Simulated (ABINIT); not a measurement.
ScAs:

```
As Sc
1.0
     0.00000    2.73200    2.73200
     2.73200    0.00000    2.73200
     2.73200    2.73200    0.00000
As Sc
1 1
Cartesian
  2.7320 2.7320 2.7320
  0.0000 0.0000 0.0000
```

Base run:

```yaml
Program: ABINIT 10.8.3 (patched build)
Functional: PBEsol
Potentials_or_basis: JTH PAW PBE v2.0
Cutoff: 408 eV
k_mesh: 8 × 8 × 8
Occupations: fermi-dirac, width 0.05 eV
Spin: no spin polarisation
```

Its results: band gap on the k mesh none (metal or under the smearing width); pressure -2.5 GPa.

Q: The run is repeated on the same cell with these changes: k mesh from 8 × 8 × 8 to 3 × 3 × 3. What comes out?

A: Band gap on the k mesh none (metal or under the smearing width); pressure -1.9 GPa.

Caveats: some runs use coarse meshes; the PAW data sets were made with another functional, which shifts forces and pressure a little.

Wall-clock times with 2 atoms in the input: PBEsol single point, 17 s; PBEsol band structure, 1.7 min. They ran on one thread of Arm Neoverse N1. The times give a sense of scale, and aren't a controlled comparison. The hosts were shared with other jobs.
